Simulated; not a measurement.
Crystal: LaMg.

```
CELL_PARAMETERS angstrom
3.96500 0.00000 0.00000
0.00000 3.96500 0.00000
0.00000 0.00000 3.96500
ATOMIC_POSITIONS crystal
La 0.50000 0.50000 0.50000
Mg 0.00000 0.00000 0.00000
```

```yaml
Program: an electronic-structure code
Task: relaxation of cell and atoms
Functional: PBEsol
Dispersion: D3(BJ)
Potentials_or_basis: built-in PAW
Cutoff: "420 eV (not typed: the program's choice for these potentials)"
k_mesh: 7 × 7 × 7
Occupations: fermi-dirac, width 0.05 eV
Spin: no spin polarisation
```

At the start: volume 31.17 Å³/atom.

**Question.** Where does the relaxation end?

**Answer.** It ends after 5 steps and the volume is 28.30 Å³/atom (-9.2 %); space group Pm-3m (No. 221, to 0.05 Å).

The path:
```tsv
step	energy change (eV)	largest force (eV/Å)	volume (Å³)
1	0.0000	0.0000	62.33
2	-0.0607	0.0000	57.51
3	-0.0625	0.0000	56.47
4	-0.0625	0.0000	56.59
5	-0.0624	0.0000	56.59
```

Final structure:
```
La Mg
1.0
     3.83931    0.00000    0.00000
     0.00000    3.83931    0.00000
     0.00000    0.00000    3.83931
La Mg
1 1
Direct
  0.50000 0.50000 0.50000
  0.00000 0.00000 0.00000
```

Caveat: the plane-wave basis is chosen anew once the cell has moved, so the energies of steps on either side of that aren't comparable; pairwise dispersion overbinds metals, which lowers pressure and volume; the PAW data sets come from PBE, with cores solved anew for the run's functional, which leaves a small shift of forces and pressure.

Timing: the PBEsol+D3(BJ) cell relaxation behind this (2 atoms in its input) took 5.2 s (wall time) on 2 threads of Arm Neoverse V1, with a peak memory of 0.33 GiB. Launch command: `dft run input.yaml --threads 2 --pin off --max-ram 5632MiB --backend cpu --events-out ev --progress --plain --runs-dir out`. The host was shared, and the program was a development build.
